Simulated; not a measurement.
# HgF2: enthalpy against pressure

HgF2, Fm-3m, a = 5.539 Å. The structure is a Materials Project entry; whether it is the stable form wasn't checked. The program: PBEsol, PAW, 420 eV, Γ-centred 8×8×8 mesh on 3 atoms, Gaussian smearing 0.02 eV; no spin polarisation. Cell and atoms are relaxed at each pressure, and no other structure is tried, so the rows at high pressure may lie past a change of phase. y is the enthalpy over the state at zero pressure; there V0 = 14.162 Å³/atom. The pressures are the targets, met within 0.06 GPa.

```
P (GPa) y (eV/atom)
   -2.0      -0.1786
    0.0       0.0000
    2.0       0.1751
    5.0            ?
   10.0       0.8471
   20.0       1.6381
   40.0       3.1083
```

**Question.** Fit y = c1 P + c2 P² + c3 P³ to the other rows, say what c1 and c2 mean, and predict the missing value.

**Answer.** Least squares on the rows shown. y = 0.088164 P − 0.00036568 P² + 2.6068×10⁻⁶ P³. Since dH/dP = V, c1 is V0: 0.088164 eV/GPa × 160.2 = 14.124 Å³ against 14.162; c2 = −V0/(2B0) gives B0 = 121 GPa, where a Birch–Murnaghan fit to the volumes of the same runs (not shown) gives 102 GPa: a cubic over this range folds the higher terms into c2. At P = 5.0 the fit asked for gives 0.4320 eV/atom. The run gave 0.4319 eV/atom, so the fit is 0.0001 eV/atom too high, within the rms miss on the fitted rows (0.0005 eV/atom).

The mesh isn't the same in all rows (8×8×8, 10×10×10). Spin–orbit coupling is left out, which can shift energies with elements as heavy as these.

Cost: 14 of the runs behind this (inputs of 3 atoms) took 4.2 to 16 s of wall time each (median 5.5 s), on one thread (processor not recorded). For example: PBEsol cell relaxation, 16 s. The program was a development build.
